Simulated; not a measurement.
## BaGaGeH, one cell by several methods

```
Ba Ga Ge H
1.0
     4.37580    0.00000    0.00000
    -2.18790    3.78955    0.00000
     0.00000    0.00000    5.26870
Ba Ga Ge H
1 1 1 1
Direct
  0.33333 0.66667 0.00000
  0.00000 0.00000 0.55060
  0.66667 0.33333 0.44630
  0.00000 0.00000 0.88300
```

Atom numbers follow the list: Ba1, Ga2, Ge3, H4.

The cell is COD entry 4124024, as deposited and not checked against the literature; nothing was relaxed.

No spin–orbit coupling, which matters for the heavy atoms here.

All numbers are computed: DFT, PBE, PAW with the program's default frozen-core files, scalar-relativistic; DFT, PBE, all-electron PAW with datasets made for the crystal, scalar-relativistic; DFT, PBE, all-electron LAPW, scalar-relativistic.

For PAW: a Γ-centred 8×8×6 k mesh, Fermi–Dirac smearing of 0.02 eV, cutoff 420 eV, no spin polarisation. The crystal-made all-electron datasets (AE datasets) take a cutoff of 360 eV at this cell. LAPW targets a basis error of 1 meV/atom. The runs share mesh, smearing and spin set-up. Plane-wave (PAW) pressures include the program's estimate of the Pulay term.

Stress and pressure are positive in compression.

Spin–orbit coupling is left out, which moves gradients at and beside heavy atoms by some per cent and at worst by a factor of two.

Levels count from the top of the valence band.

| quantity | PAW | AE datasets | LAPW |
| --- | --- | --- | --- |
| pressure (GPa) | -0.27 | -0.26 | -0.26 |
| stress xx (GPa) | -0.24 | -0.24 | -0.23 |
| stress zz (GPa) | -0.31 | -0.32 | -0.31 |
| force on Ba1, z (eV/Å) | 0.012 | 0.012 | 0.012 |
| force on Ga2, z (eV/Å) | -0.010 | -0.008 | -0.008 |
| force on Ge3, z (eV/Å) | -0.013 | -0.014 | -0.014 |
| force on H4, z (eV/Å) | 0.011 | 0.010 | 0.010 |
| band gap (eV) | 0.045 | 0.046 | 0.046 |
| highest filled level at A (eV) | 0.000 | 0.000 | 0.000 |
| lowest empty level at A (eV) | 0.045 | 0.046 | 0.046 |
| highest filled level at L (eV) | -0.938 | -0.939 | -0.939 |
| lowest empty level at L (eV) | 1.667 | 1.667 | 1.667 |
| field gradient Vzz at Ba1 (10²¹ V/m²) | 4.71 | 4.72 | – |
| field gradient Vzz at Ga2 (10²¹ V/m²) | 2.46 | 2.46 | – |
| field gradient Vzz at Ge3 (10²¹ V/m²) | -8.60 | -8.56 | – |
| field gradient Vzz at H4 (10²¹ V/m²) | 0.36 | 0.35 | – |

PAW's pressure differs from the LAPW value by about 0.01 GPa or less.

Timing: 3 timed runs behind this (inputs of 4 atoms) took 68 s to 3.8 min of wall time each, on one thread of Arm Neoverse V1. Launch command: `dft run input.yaml --threads 1 --pin off --max-ram 4096MiB --backend cpu --events-out ev --progress --plain --runs-dir out`. The hosts were shared, so the times are rough. The program was a development build.
